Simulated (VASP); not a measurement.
InRh under changes of volume

One of the cells (16.228 Å³/atom); the others are scaled copies at fixed shape and fractional positions:

```
In Rh
1.0
     3.18979    0.00000    0.00000
     0.00000    3.18979    0.00000
     0.00000    0.00000    3.18979
In Rh
1 1
Direct
  0.50000 0.50000 0.50000
  0.00000 0.00000 0.00000
```

- Program: VASP 6.6.1
- Functional: PBEsol
- Potentials or basis: VASP PAW PBE potentials, release 64 (In_d, Rh_pv)
- Cutoff: 520 eV
- k mesh: 8 × 8 × 8
- Occupations: fermi-dirac, width 0.05 eV
- Spin: no spin polarisation

```csv
volume (Å³/atom),energy over the lowest point (meV/atom),pressure (GPa)
15.579,15.87,8.0
15.903,?,?
16.228,0.00,0.1
16.552,3.18,-3.2
16.877,12.64,-6.1
```

Problem. What does the run at 15.903 Å³/atom give?

Solution. Energy over the lowest point 3.93 meV/atom; pressure 3.8 GPa.

Worked out: A Birch-Murnaghan fit of order 2 (a polynomial in V^(-2/3)) to the other rows has its minimum at 16.24 Å³/atom with B0 = V·E''(V) = 174 GPa. It gives 4.04 meV/atom at 15.903 Å³/atom, against the run's 3.93, and -dE/dV = 3.8 GPa, against 3.8.

Energies are extrapolated to zero smearing.

Caveats: the PAW data sets were made with another functional, which shifts forces and pressure a little.

Timing: 5 timed runs behind this (PBEsol equation of state; inputs of 2 atoms) took 9.3 to 9.9 s of wall time each (median 9.7 s), on one MPI rank of Intel Xeon Platinum 8259CL (Skylake/Cascade Lake). Launch command: `mpirun -np 1 vasp_std > vasp.out`. The hosts were shared, so the times are rough.
